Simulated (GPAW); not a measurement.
# Si (Fd-3m) in GPAW: further runs

One crystal, Si, is run at these levels: PBEsol+D4, PBE; tasks: relaxation of cell and atoms, single point.

Everything below comes from runs of GPAW 26.7.0. Logs are shortened: lines on timing, memory, paths and dates and some standing lists are left out, and cuts for length are marked. The log counts tension as positive stress, the text compression.

## (1) The crystal as given

Symmetry: Fd-3m, No. 227, cubic system. The conventional cell has a = 5.444 Å, b = 5.444 Å, c = 5.444 Å, α = 90.00°, β = 90.00°, γ = 90.00°. Around Si (site symmetry -43m) lie 4 Si at 2.36 Å.

## (2) Relaxation of cell and atoms, PBEsol+D4

The input, run.py:

```python
from ase import Atoms
from ase.calculators.mixing import SumCalculator
from ase.filters import FrechetCellFilter
from ase.io import write
from ase.optimize import BFGS
from dftd4.ase import DFTD4
from gpaw import GPAW, PW, setup_paths

setup_paths.insert(0, '.')

atoms = Atoms(['Si', 'Si'],
              cell=[[0.0, 2.7218511865, 2.7218511865],
                    [2.7218511865, 0.0, 2.7218511865],
                    [2.7218511865, 2.7218511865, 0.0]],
              scaled_positions=[[0.5, 0.5, 0.5],
                                [0.75, 0.75, 0.75]],
              pbc=True)

calc = GPAW(mode=PW(600),
            xc='PBEsol',
            kpts={'size': (8, 8, 8), 'gamma': True},
            occupations={'name': 'fermi-dirac', 'width': 0.05},
            nbands=11,
            convergence={'density': 1e-05, 'forces': 0.0001},
            maxiter=150,
            txt='gpaw.txt')
atoms.calc = SumCalculator([calc, DFTD4(method='pbesol')])
opt = BFGS(FrechetCellFilter(atoms), trajectory='relax.traj', logfile='-')
done = opt.run(fmax=0.02, steps=60)
calc.write('gs.gpw')
write('result.traj', atoms)
print('Converged:', done)
print('Cell:', atoms.cell.cellpar().round(4))
print('Volume:', round(atoms.get_volume(), 4))
print(atoms.get_scaled_positions().round(5))
```

Potentials or basis: PAW data sets generated in the run's folder for this functional, pw.

Command:

```console
gpaw-setup -f PBEsol Si
OMP_NUM_THREADS=1 python run.py
```

gpaw.txt:

```text
__  _  _
 | _ |_)|_||  |
 |__||  | ||/\| - 26.7.0

Input parameters:
  mode=PW(ecut=600.0),
  convergence={'density': 1e-05, 'forces': 0.0001},
  kpts=MonkhorstPack(size=(8, 8, 8), gamma=True),
  maxiter=150,
  nbands=11,
  occupations=Occupations(name='fermi-dirac', width=0.05),
  xc=XC(name='PBEsol')

Diagonalizing LCAO Hamiltonian
Converting LCAO to pw mode

           Si

       Si

Atoms  # Å, Bohr magnetons
|   | symbol |        x |        y |        z |    initial magnetic moments |
|---|--------|----------|----------|----------|-----------------------------|
| 0 |     Si | 2.721851 | 2.721851 | 2.721851 | ( 0.0000,  0.0000,  0.0000) |
| 1 |     Si | 4.082777 | 4.082777 | 4.082777 | ( 0.0000,  0.0000,  0.0000) |

Unit cell  # Å
| periodic |        x |        y |        z |  lengths |    angles |
|----------|----------|----------|----------|----------|-----------|
|      yes | 0.000000 | 2.721851 | 2.721851 | 3.849279 | 60.000000 |
|      yes | 2.721851 | 0.000000 | 2.721851 | 3.849279 | 60.000000 |
|      yes | 2.721851 | 2.721851 | 0.000000 | 3.849279 | 60.000000 |

Number of symmetries: 24
Symmetry operations  # r_c * U_cc + t_c -> r_c
|    | kind |            matrix            |
|----|------|------------------------------|
|  0 |  E   |  1, 0, 0,  0, 1, 0,  0, 0, 1 |
|  1 |  σ   |  1, 0, 0,  0, 0, 1,  0, 1, 0 |
|  2 |  σ   |  1, 0,-1,  0, 1,-1,  0, 0,-1 |
|  3 |  C3  |  1, 0,-1,  0, 0,-1,  0, 1,-1 |
|  4 |  C3  |  1,-1, 0,  0,-1, 1,  0,-1, 0 |
|  5 |  σ   |  1,-1, 0,  0,-1, 0,  0,-1, 1 |
|  6 |  σ   |  0, 1, 0,  1, 0, 0,  0, 0, 1 |
|  7 |  C3  |  0, 1, 0,  0, 0, 1,  1, 0, 0 |
|  8 |  C2  |  0, 1,-1,  1, 0,-1,  0, 0,-1 |
|  9 |  S4  |  0, 1,-1,  0, 0,-1,  1, 0,-1 |
| 10 |  C3  |  0, 0, 1,  1, 0, 0,  0, 1, 0 |
| 11 |  σ   |  0, 0, 1,  0, 1, 0,  1, 0, 0 |
| 12 |  S4  |  0, 0,-1,  1, 0,-1,  0, 1,-1 |
| 13 |  C3  |  0, 0,-1,  0, 1,-1,  1, 0,-1 |
[... 119 lines left out ...]
SCF iterations
|iter     | |      energy | eigst |  dens |force |
|---------|-|-------------|-------|-------|------|
|iter:   1| |  -11.615844 | -0.08 |       |      |
|iter:   2| |  -11.600963 | -2.56 | -0.81 |      |
|iter:   3| |  -11.477897 | -2.24 | -0.84 |      |
|iter:   4| |  -11.475762 | -3.22 | -1.48 |      |
|iter:   5| |  -11.475839c| -5.06 | -2.31 |      |
|iter:   6| |  -11.475843c| -6.69 | -3.30 |      |
|iter:   7| |  -11.475844c| -7.77c| -3.72 |      |
|iter:   8| |  -11.475844c| -8.66c| -4.99 |      |
|iter:   9| |  -11.475844c| -9.51c| -5.49c|      |
|iter:  10| |  -11.475844c|-10.66c| -6.61c|-15.97c|

Converged in 10 steps
Energy contributions relative to reference atoms: (reference = -15743.393420)

Energy contributions:
  Kinetic:          14.709173
  Coulomb:         -13.067560
  Zero:             -0.023056
  External:          0.000000
  Xc:              -13.094369
  Entropy:          -0.000065
  Spinorbit:         0.000000
  ----------------------------
  Free energy:     -11.475877
  Extrapolated:    -11.475844
[... 26 lines left out ...]
Stress tensor  # eV/Ang^3
|         x |         y |         z |
|-----------|-----------|-----------|
|  0.001660 | -0.000000 | -0.000000 |
| -0.000000 |  0.001660 |  0.000000 |
| -0.000000 |  0.000000 |  0.001660 |

Forces  # eV/Ang
|        x |        y |       z |
|----------|----------|---------|
|  0.00000 |  0.00000 | 0.00000 |  # Si   0
| -0.00000 | -0.00000 | 0.00000 |  # Si   1

Interpolating wave functions to new cell

           Si

       Si

Atoms  # Å, Bohr magnetons
|   | symbol |        x |        y |        z |    initial magnetic moments |
|---|--------|----------|----------|----------|-----------------------------|
| 0 |     Si | 2.717956 | 2.717956 | 2.717956 | ( 0.0000,  0.0000,  0.0000) |
| 1 |     Si | 4.076935 | 4.076935 | 4.076935 | ( 0.0000,  0.0000,  0.0000) |

Unit cell  # Å
| periodic |        x |        y |         z |  lengths |    angles |
|----------|----------|----------|-----------|----------|-----------|
|      yes | 0.000000 | 2.717956 |  2.717956 | 3.843771 | 60.000000 |
|      yes | 2.717956 | 0.000000 |  2.717956 | 3.843771 | 60.000000 |
|      yes | 2.717956 | 2.717956 | -0.000000 | 3.843771 | 60.000000 |

Number of symmetries: 24
Symmetry operations  # r_c * U_cc + t_c -> r_c
|    | kind |            matrix            |
|----|------|------------------------------|
|  0 |  E   |  1, 0, 0,  0, 1, 0,  0, 0, 1 |
|  1 |  σ   |  1, 0, 0,  0, 0, 1,  0, 1, 0 |
|  2 |  σ   |  1, 0,-1,  0, 1,-1,  0, 0,-1 |
|  3 |  C3  |  1, 0,-1,  0, 0,-1,  0, 1,-1 |
|  4 |  C3  |  1,-1, 0,  0,-1, 1,  0,-1, 0 |
|  5 |  σ   |  1,-1, 0,  0,-1, 0,  0,-1, 1 |
|  6 |  σ   |  0, 1, 0,  1, 0, 0,  0, 0, 1 |
|  7 |  C3  |  0, 1, 0,  0, 0, 1,  1, 0, 0 |
|  8 |  C2  |  0, 1,-1,  1, 0,-1,  0, 0,-1 |
|  9 |  S4  |  0, 1,-1,  0, 0,-1,  1, 0,-1 |
| 10 |  C3  |  0, 0, 1,  1, 0, 0,  0, 1, 0 |
| 11 |  σ   |  0, 0, 1,  0, 1, 0,  1, 0, 0 |
| 12 |  S4  |  0, 0,-1,  1, 0,-1,  0, 1,-1 |
| 13 |  C3  |  0, 0,-1,  0, 1,-1,  1, 0,-1 |
[... 119 lines left out ...]
SCF iterations
|iter     | |      energy | eigst |  dens |force |
|---------|-|-------------|-------|-------|------|
|iter:   1| |  -11.476026 | -3.79 |       |      |
|iter:   2| |  -11.476011 | -6.66 | -2.62 |      |
|iter:   3| |  -11.475912c| -5.52 | -2.65 |      |
|iter:   4| |  -11.475908c| -6.50 | -3.35 |      |
|iter:   5| |  -11.475908c| -7.59c| -3.99 |      |
|iter:   6| |  -11.475908c| -9.02c| -5.21c|      |
|iter:   7| |  -11.475908c| -9.88c| -5.65c|-15.98c|

Converged in 7 steps
Energy contributions relative to reference atoms: (reference = -15743.393420)

Energy contributions:
  Kinetic:          15.124380
  Coulomb:         -13.397728
  Zero:             -0.023411
  External:          0.000000
  Xc:              -13.179116
  Entropy:          -0.000069
  Spinorbit:         0.000000
  ----------------------------
  Free energy:     -11.475942
  Extrapolated:    -11.475908
[... 26 lines left out ...]
Stress tensor  # eV/Ang^3
|         x |         y |         z |
|-----------|-----------|-----------|
| -0.000849 |  0.000000 |  0.000000 |
|  0.000000 | -0.000849 | -0.000000 |
|  0.000000 | -0.000000 | -0.000849 |

Forces  # eV/Ang
|        x |        y |        z |
|----------|----------|----------|
|  0.00000 | -0.00000 |  0.00000 |  # Si   0
| -0.00000 |  0.00000 | -0.00000 |  # Si   1

Interpolating wave functions to new cell

           Si

       Si

Atoms  # Å, Bohr magnetons
|   | symbol |        x |        y |        z |    initial magnetic moments |
|---|--------|----------|----------|----------|-----------------------------|
| 0 |     Si | 2.706060 | 2.706060 | 2.706060 | ( 0.0000,  0.0000,  0.0000) |
| 1 |     Si | 4.059090 | 4.059090 | 4.059090 | ( 0.0000,  0.0000,  0.0000) |

Unit cell  # Å
| periodic |        x |        y |         z |  lengths |    angles |
|----------|----------|----------|-----------|----------|-----------|
|      yes | 0.000000 | 2.706060 |  2.706060 | 3.826947 | 60.000000 |
|      yes | 2.706060 | 0.000000 |  2.706060 | 3.826947 | 60.000000 |
|      yes | 2.706060 | 2.706060 | -0.000000 | 3.826947 | 60.000000 |

Number of symmetries: 24
Symmetry operations  # r_c * U_cc + t_c -> r_c
|    | kind |            matrix            |
|----|------|------------------------------|
|  0 |  E   |  1, 0, 0,  0, 1, 0,  0, 0, 1 |
|  1 |  σ   |  1, 0, 0,  0, 0, 1,  0, 1, 0 |
|  2 |  σ   |  1, 0,-1,  0, 1,-1,  0, 0,-1 |
|  3 |  C3  |  1, 0,-1,  0, 0,-1,  0, 1,-1 |
|  4 |  C3  |  1,-1, 0,  0,-1, 1,  0,-1, 0 |
|  5 |  σ   |  1,-1, 0,  0,-1, 0,  0,-1, 1 |
|  6 |  σ   |  0, 1, 0,  1, 0, 0,  0, 0, 1 |
|  7 |  C3  |  0, 1, 0,  0, 0, 1,  1, 0, 0 |
|  8 |  C2  |  0, 1,-1,  1, 0,-1,  0, 0,-1 |
|  9 |  S4  |  0, 1,-1,  0, 0,-1,  1, 0,-1 |
| 10 |  C3  |  0, 0, 1,  1, 0, 0,  0, 1, 0 |
| 11 |  σ   |  0, 0, 1,  0, 1, 0,  1, 0, 0 |
| 12 |  S4  |  0, 0,-1,  1, 0,-1,  0, 1,-1 |
| 13 |  C3  |  0, 0,-1,  0, 1,-1,  1, 0,-1 |
[... 119 lines left out ...]
SCF iterations
|iter     | |      energy | eigst |  dens |force |
|---------|-|-------------|-------|-------|------|
|iter:   1| |  -11.474491 | -2.83 |       |      |
|iter:   2| |  -11.474354 | -5.69 | -2.13 |      |
|iter:   3| |  -11.473417c| -4.55 | -2.16 |      |
|iter:   4| |  -11.473374c| -5.53 | -2.87 |      |
|iter:   5| |  -11.473373c| -6.62 | -3.50 |      |
|iter:   6| |  -11.473373c| -8.05c| -4.73 |      |
|iter:   7| |  -11.473373c| -8.91c| -5.17c|      |
|iter:   8| |  -11.473373c| -9.89c| -6.17c|-16.11c|

Converged in 8 steps
Energy contributions relative to reference atoms: (reference = -15743.393420)

Energy contributions:
  Kinetic:          16.418044
  Coulomb:         -14.426028
  Zero:             -0.024518
  External:          0.000000
  Xc:              -13.440830
  Entropy:          -0.000083
  Spinorbit:         0.000000
  ----------------------------
  Free energy:     -11.473414
  Extrapolated:    -11.473373
[... 26 lines left out ...]
Stress tensor  # eV/Ang^3
|         x |         y |         z |
|-----------|-----------|-----------|
| -0.008826 | -0.000000 | -0.000000 |
| -0.000000 | -0.008826 | -0.000000 |
| -0.000000 | -0.000000 | -0.008826 |

Forces  # eV/Ang
|        x |        y |        z |
|----------|----------|----------|
| -0.00000 |  0.00000 | -0.00000 |  # Si   0
| -0.00000 | -0.00000 |  0.00000 |  # Si   1

# Writing to gs.gpw (mode='')
```

It took 63 s on 1 thread of Intel Xeon at 2.50GHz (Skylake/Cascade Lake), shared host; peak memory 0.17 GiB.

Results:

| Property | Result |
| --- | --- |
| Free energy | -11.8550 eV |
| Relaxed volume | 19.82 Å³/atom |
| Relaxed cell | a = 3.827 Å, b = 3.827 Å, c = 3.827 Å, α = 60.00°, β = 60.00°, γ = 60.00° |
| Space group after relaxing (to 0.05 Å) | Fd-3m (No. 227) |
| Energy gained by relaxing | 1.7 meV/atom |
| Ionic steps | 3 |
| Pressure after relaxing | 0.0 GPa |
| Band gap on the k mesh | 0.49 eV, indirect (least direct gap 2.52 eV) |
| Dispersion energy per atom | -0.191 eV |

The path:
| step | energy change (eV) | largest force (eV/Å) | pressure (GPa) | volume (Å³) |
| --- | --- | --- | --- | --- |
| 1 | 0.0000 | 0.0000 | -1.59 | 40.33 |
| 2 | -0.0015 | 0.0000 | -1.21 | 40.16 |
| 3 | -0.0034 | 0.0000 | 0.03 | 39.63 |

Final structure:
```
Si
1.0
     0.00000    2.70606    2.70606
     2.70606    0.00000    2.70606
     2.70606    2.70606    0.00000
Si
2
Direct
  0.50000 0.50000 0.50000
  0.75000 0.75000 0.75000
```

Levels at points of the mesh, in eV from the valence-band top:
```
           k point  band 1  band 2  band 3  band 4  band 5  band 6  band 7
(0.00, 0.00, 0.00)  -12.06    0.00    0.00    0.00    2.52    2.52    2.52
(0.50, 0.50, 0.00)   -7.87   -7.87   -2.90   -2.90    0.57    0.57   10.15
(0.50, 0.50, 0.50)   -9.69   -7.07   -1.21   -1.21    1.50    3.27    3.27
```

Caveat: the real-space grid changes only in steps as the cell moves.

## (3) Single point, PBE

The input, run.py:

```python
from ase.dft.bandgap import bandgap
from ase.io import read, write
from ase.units import GPa
from gpaw import GPAW, PW

atoms = read('Si.xyz')

calc = GPAW(mode=PW(400),
            xc='PBE',
            kpts={'size': (7, 7, 7), 'gamma': True},
            occupations={'name': 'fermi-dirac', 'width': 0.05},
            nbands=11,
            maxiter=120,
            txt='gpaw.txt')
atoms.calc = calc
energy = atoms.get_potential_energy()
forces = atoms.get_forces()
stress = atoms.get_stress()
calc.write('gs.gpw')
write('result.traj', atoms)
print(f'Energy: {energy:.6f} eV')
print('Forces (eV/A):')
print(forces.round(4))
print('Stress (GPa):', (stress / GPa).round(3))
print('Fermi level:', round(calc.get_fermi_level(), 4), 'eV')
print(f'Gap: {bandgap(calc)[0]:.4f} eV, direct: {bandgap(calc, direct=True)[0]:.4f} eV')
```

The input, Si.xyz:

```xyz
2
Lattice="0.0000000000 2.7218511865 2.7218511865 2.7218511865 0.0000000000 2.7218511865 2.7218511865 2.7218511865 0.0000000000" Properties=species:S:1:pos:R:3 pbc="T T T"
Si     2.7218511865      2.7218511865      2.7218511865
Si     4.0827767798      4.0827767798      4.0827767798
```

Potentials or basis: GPAW PAW data sets (gpaw-data 1.2.1), pw.

Command:

```console
OMP_NUM_THREADS=1 python run.py
```

gpaw.txt:

```text
__  _  _
 | _ |_)|_||  |
 |__||  | ||/\| - 26.7.0

Input parameters:
  mode=PW(ecut=400.0),
  kpts=MonkhorstPack(size=(7, 7, 7), gamma=True),
  maxiter=120,
  nbands=11,
  occupations=Occupations(name='fermi-dirac', width=0.05),
  xc=XC(name='PBE')

Diagonalizing LCAO Hamiltonian
Converting LCAO to pw mode

           Si

       Si

Atoms  # Å, Bohr magnetons
|   | symbol |        x |        y |        z |    initial magnetic moments |
|---|--------|----------|----------|----------|-----------------------------|
| 0 |     Si | 2.721851 | 2.721851 | 2.721851 | ( 0.0000,  0.0000,  0.0000) |
| 1 |     Si | 4.082777 | 4.082777 | 4.082777 | ( 0.0000,  0.0000,  0.0000) |

Unit cell  # Å
| periodic |        x |        y |        z |  lengths |    angles |
|----------|----------|----------|----------|----------|-----------|
|      yes | 0.000000 | 2.721851 | 2.721851 | 3.849279 | 60.000000 |
|      yes | 2.721851 | 0.000000 | 2.721851 | 3.849279 | 60.000000 |
|      yes | 2.721851 | 2.721851 | 0.000000 | 3.849279 | 60.000000 |

[... 154 lines left out ...]
  External:          0.000000
  Xc:              -12.529963
  Entropy:          -0.000050
  Spinorbit:         0.000000
  ----------------------------
  Free energy:     -10.785915
  Extrapolated:    -10.785890

dipole moment: (3.542435, 3.542435, 3.542435)  # |e|*Ang

Fermi level: 5.521
Eigenvalues  # (at kpt = [0.000, 0.000, 0.000])
| band index |      eig [eV] | occ [0-2] |
|------------|---------------|-----------|
|          0 |        -6.670 |     2.000 |
|          1 |         5.247 |     1.992 |
|          2 |         5.247 |     1.992 |
|          3 |         5.247 |     1.992 |
|          4 |         7.802 |     0.000 |
|          5 |         7.802 |     0.000 |
|          6 |         7.802 |     0.000 |
|          7 |         8.526 |     0.000 |
|          8 |        12.961 |     0.000 |
|          9 |        12.961 |     0.000 |
|         10 |        13.202 |     0.000 |

Gap: 0.582 eV
Transition (v -> c):
  (s=0, k=0, n=3, [0.00, 0.00, 0.00]) -> (s=0, k=16, n=4, [0.43, 0.43, 0.00])
Direct/indirect transitions are different
Direct gap: 2.554 eV
Transition at: (s=0, k=0, n=3, [0.00, 0.00, 0.00])

Forces  # eV/Ang
|       x |        y |       z |
|---------|----------|---------|
| 0.00000 |  0.00000 | 0.00000 |  # Si   0
| 0.00000 | -0.00000 | 0.00000 |  # Si   1

Stress tensor  # eV/Ang^3
|         x |         y |         z |
|-----------|-----------|-----------|
| -0.010132 | -0.000000 | -0.000000 |
| -0.000000 | -0.010132 | -0.000000 |
| -0.000000 | -0.000000 | -0.010132 |

# Writing to gs.gpw (mode='')
```

stdout:

```text
Energy: -10.785890 eV
Forces (eV/A):
[[ 0.  0.  0.]
 [ 0. -0.  0.]]
Stress (GPa): [-1.623 -1.623 -1.623 -0.    -0.    -0.   ]
Fermi level: 5.521 eV
Gap: 0.5824 eV, direct: 2.5545 eV
```

It took 12 s on 1 thread of Intel Xeon at 2.50GHz (Skylake/Cascade Lake), shared host; peak memory 0.13 GiB.

These settings aren't checked as converged: the numbers below hold their error.

What came out:

- Free energy: -10.7859 eV
- Pressure: 1.6 GPa
- Band gap on the k mesh: 0.58 eV, indirect (least direct gap 2.55 eV)

Caveat: the cutoff is short for stress and forces, so pressures can be off by a GPa or more; an odd mesh through Γ misses points on the zone boundary, where band edges often lie.
